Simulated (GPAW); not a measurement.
Al: relaxation of cell and atoms with revPBE+D3(BJ)

Al:

```xyz
1
Lattice="0.0000 2.0248 2.0248 2.0248 0.0000 2.0248 2.0248 2.0248 0.0000" Properties=species:S:1:pos:R:3 pbc="T T T"
Al    0.0000    0.0000    0.0000
```

```json
{
  "Program": "GPAW 26.7.0",
  "Task": "relaxation of cell and atoms",
  "Functional": "revPBE",
  "Dispersion": "D3(BJ)",
  "Potentials or basis": "the program's PAW data sets (release 1.2.1) made for this functional",
  "Cutoff": "600 eV",
  "Basis": "pw",
  "k mesh": "11 × 11 × 11",
  "Occupations": "fermi-dirac, width 0.05 eV",
  "Spin": "no spin polarisation",
  "Maxiter": "150",
  "Optimizer": "BFGS",
  "Fmax": "0.02 eV/Å",
  "Max steps": "100",
  "Convergence": "density=1e-05 forces=0.0001"
}
```

The relaxed volume is 15.49 Å³/atom, the relaxed cell is a = 2.798 Å, b = 2.798 Å, c = 2.798 Å, α = 60.00°, β = 60.00°, γ = 60.00° and the space group after relaxing (to 0.05 Å) is Fm-3m (No. 225). The energy gained by relaxing is 20.6 meV/atom and the ionic steps are 4. The pressure after relaxing is 0.0 GPa. The band gap on the k mesh is none (metal or under the smearing width). The dispersion energy per atom is -0.682 eV.

Step by step:
```csv
step,energy change (eV),largest force (eV/Å),pressure (GPa),volume (Å³)
1,0.0000,0.0000,-5.56,16.60
2,-0.0119,0.0000,-3.78,16.20
3,-0.0205,0.0000,0.36,15.43
4,-0.0206,0.0000,-0.02,15.49
```

Final structure:
```yaml
crystal:
  lattice:
    - [0.00000, 1.97853, 1.97853]
    - [1.97853, 0.00000, 1.97853]
    - [1.97853, 1.97853, 0.00000]
  atoms:
    - { symbol: Al, position: [0.00000, 0.00000, 0.00000] }
```

Levels at points of the mesh, in eV from the Fermi level:
```tsv
k point	band 1	band 2	band 3	band 4
(0.00, 0.00, 0.00)	-11.59	13.00	13.00	13.00
```

Run time: 19 s on 1 thread of Arm Neoverse V1, on a shared host, peak memory 0.15 GiB.

The cell as given is a measured one (16.60 Å³/atom); revPBE+D3(BJ) puts the equilibrium volume -6.7 % from it, thermal expansion not counted.

Caveat: the real-space grid changes only in steps as the cell moves; pairwise dispersion overbinds metals, which lowers pressure and volume.
